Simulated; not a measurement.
# Two inputs for SnC2S2N2

Cell: an entry of the Crystallography Open Database (COD), its atoms then relaxed with PBE in this cell.

Space group P-1 (No. 2); a = 4.9240, b = 5.6650, c = 10.2420 Å, α = 100.62°, β = 96.87°, γ = 93.33°.

| site | Wyckoff | site symmetry | x | y | z |
| --- | --- | --- | --- | --- | --- |
| Sn | 2i | 1 | 0.1732 | 0.1932 | 0.7426 |
| C3 | 2i | 1 | 0.8107 | 0.6024 | 0.6259 |
| C5 | 2i | 1 | 0.2011 | 0.7501 | 0.9979 |
| S7 | 2i | 1 | 0.7358 | 0.8637 | 0.5932 |
| S9 | 2i | 1 | 0.3737 | 0.7186 | 0.8710 |
| N11 | 2i | 1 | 0.0840 | 0.7761 | 0.0930 |
| N13 | 2i | 1 | 0.8549 | 0.4103 | 0.6488 |

One atom of each set is listed.

Reference run. Level of theory: DFT, PBE, plane waves and PAW, scalar-relativistic, 420 eV cutoff, Γ-centred 6×5×3 k-points, Fermi–Dirac smearing 0.02 eV.

Question: The input is changed as follows: `hamiltonian.xc`: pbe → pbesol; `basis.ecutwfc`: not typed → 58.8 Ry; `scf.mixing.preconditioner`: not typed → kerker_dos. What happens to V_zz (10²¹ V/m²) and η?

Answer: 

```json
{"site": "Sn", "V_zz reference": "-13.80", "η reference": "0.15", "V_zz changed": "-13.62", "η changed": "0.15"}
{"site": "C3", "V_zz reference": "-2.97", "η reference": "0.08", "V_zz changed": "-3.00", "η changed": "0.08"}
{"site": "C5", "V_zz reference": "-2.90", "η reference": "0.01", "V_zz changed": "-2.93", "η changed": "0.01"}
{"site": "S7", "V_zz reference": "19.61", "η reference": "0.38", "V_zz changed": "19.01", "η changed": "0.39"}
{"site": "S9", "V_zz reference": "19.41", "η reference": "0.28", "V_zz changed": "18.78", "η changed": "0.29"}
{"site": "N11", "V_zz reference": "-1.34", "η reference": "0.39", "V_zz changed": "-1.40", "η changed": "0.39"}
{"site": "N13", "V_zz reference": "-2.75", "η reference": "0.49", "V_zz changed": "-2.80", "η changed": "0.48"}
```

The largest change of V_zz is on S9, from 19.41 to 18.78. In per cent, |V_zz| changes by -1 on Sn, +1 on C, -3 on S, +2 to +4 on N (all sites that start above 0.5). At these positions, which the reference run relaxed to, the changed run has forces up to 0.3 eV/Å, so its atoms aren't at their own equilibrium.

On the reference run: Without spin–orbit coupling (the program notes it for Sn) the gradients can shift by some per cent, and by up to a factor of two, as the program warns. The database entry as given showed forces above 3 eV/Å or a pressure above 30 GPa, though relaxing it moves no atom far.

Cost: of two timed runs behind this (inputs of 14 atoms), the shorter needed 2.8 min of wall time and the longer 5.5 min, on one thread of Arm Neoverse V2. Launch command: `dft run input.yaml --threads 1 --pin off --max-ram 3072MiB --backend cpu --events-out ev --progress --plain --runs-dir out`. The hosts were shared with other jobs. The program was a development build.
